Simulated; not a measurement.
**GeP (I4mm): from the first guess to the electronic structure**

What volume does GeP (I4mm) take, and is it a metal or an insulator at this level? The pressure is brought towards zero step by step, and the electronic structure follows.

Computed with an electronic-structure code (DFT PBEsol, scalar-relativistic, plane waves, PAW, unless a step's input says otherwise).

## (1) Starting point

The structure is tetragonal, space group I4mm (No. 107). The conventional cell has a = 3.556 Å, b = 3.556 Å, c = 5.600 Å, α = 90.00°, β = 90.00°, γ = 90.00°. Ge (site symmetry 4mm) is surrounded by 5 P at 2.39 to 2.55 Å. Around P (site symmetry 4mm) lie 5 Ge at 2.39 to 2.55 Å.

Coordinates:

```cif
data_structure
_symmetry_space_group_name_H-M 'I4mm'
_symmetry_Int_Tables_number 107
_cell_length_a 3.5558
_cell_length_b 3.5558
_cell_length_c 5.5995
_cell_angle_alpha 90.000
_cell_angle_beta 90.000
_cell_angle_gamma 90.000
_cell_volume 70.80
loop_
_atom_site_label
_atom_site_type_symbol
_atom_site_symmetry_multiplicity
_atom_site_Wyckoff_symbol
_atom_site_fract_x
_atom_site_fract_y
_atom_site_fract_z
_atom_site_occupancy
Ge1 Ge 2 a 0.00000 0.00000 0.00000 1
P1 P 2 a 0.00000 0.00000 0.42700 1
```

## (2) Relaxing cell and atoms

File input.yaml:

```yaml
crystal:
  lattice:
    - [-1.7778870864, 1.7778870864, 2.7997708322]
    - [1.7778870864, -1.7778870864, 2.7997708322]
    - [1.7778870864, 1.7778870864, -2.7997708322]
  atoms:
    - { symbol: Ge, position: [0.0, 0.0, 0.0] }
    - { symbol: P, position: [0.427, 0.427, 0.0] }
basis:
  ecutwfc: 420
  ecutrho_ratio: 4
kpoints:
  mp_grid: { grid: [12, 12, 12] }
hamiltonian:
  xc: pbesol
scf:
  occupations: { method: gaussian, width: 0.05 }
output:
  forces: true
  stress: true
  eigenvalues: true
relax:
  f_tol: 0.01
  max_steps: 60
  cell: { stress_tol: 0.04 }
```

The runs that follow: Bands and density of states at the final cell.

Before running it: what results should come out? Wanted: space group; conventional cell; volume; pressure; gap; states at the Fermi level.

The runs gave:

| quantity | value |
| --- | --- |
| space group | I4mm (No. 107) |
| conventional cell | a = 3.526 Å, b = 3.526 Å, c = 5.612 Å, α = 90.00°, β = 90.00°, γ = 90.00° |
| volume | 17.439 Å³/atom |
| pressure | 0.01 GPa |
| gap | none (metal) |
| states at the Fermi level | 0.42 per eV per cell |

Over the one relaxation shown the cell moved from 17.70 to 17.44 Å³/atom, a change of -1.5 %, where the pressure is zero within 0.01 GPa. There is no gap at this level of theory; the largest share of the states at the Fermi level is Ge 4p (37 % of the projected weight, then P 3p with 35 %).

Wall-clock times with 2 atoms in the input: PBEsol single point, 16 s; PBEsol cell relaxation, 17 s. They ran on 4 threads (processor not recorded). Each time covers all that its run computed. The program was a development build.
